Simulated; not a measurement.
Debugging a calculation of AlNi$_{2}$

Intended: AlNi$_{2}$, PBE, plane waves and PAW. The input:

```yaml
crystal:
  lattice:
    - [3.9740030242, 0.0, 0.0]
    - [-1.9870015121, 3.4415875737, 0.0]
    - [0.0, 0.0, 4.90425882]
  atoms:
    - { symbol: Al, position: [0.3333333333, 0.6666666667, 0.18987406] }
    - { symbol: Al, position: [0.6666666667, 0.3333333333, 0.81012594] }
    - { symbol: Ni, position: [0.3333333333, 0.6666666667, 0.68511004] }
    - { symbol: Ni, position: [0.6666666667, 0.3333333333, 0.31488996] }
    - { symbol: Ni, position: [0.0, 0.0, 0.5] }
    - { symbol: Ni, position: [0.0, 0.0, 0.0] }
basis:
  ecutwfc: 420
kpoints:
  mp_grid: { grid: [12, 12, 8] }
hamiltonian:
  xc: pbe
scf:
  occupations: { method: gaussian, width: 0.1 }
output:
  forces: true
  stress: true
  eigenvalues: true
magnetization:
  spin_orbit: true
```

Command:

```bash
dft run input.yaml --threads 1 --pin off --max-ram 2560MiB --backend cpu --events-out ev --progress --plain --runs-dir out
```

Output, shortened:

```text
Error: inconsistent input (magnetization.spin_orbit, magnetization.noncollinear): true requires noncollinear: true — spin–orbit coupling acts on 2-spinor wavefunctions; set both flags
```

**Question.** Which fault does the input hold?
A. Spin-orbit coupling without non-collinear spin
B. Plain mixing at a large step in a long cell
C. A functional's name that the program doesn't know
D. One k-point for a metal
E. No spin polarisation on a magnet

**Answer.** A. The coupling acts on two-component spinors. The cure is the spin-orbit key removed, as no coupling was intended (to keep it, non-collinear spin must be switched on).

Mended input, as a difference:

```diff
-magnetization:
-  spin_orbit: true
```

Result of the mended run: a pressure of 7.18 GPa, a largest force of 0.059 eV/Å, no gap.

Time of the mended run: 31 s on 1 thread of Intel(R) Xeon(R) Processor @ 2.70GHz, with other jobs on the host, peak memory 0.56 GiB.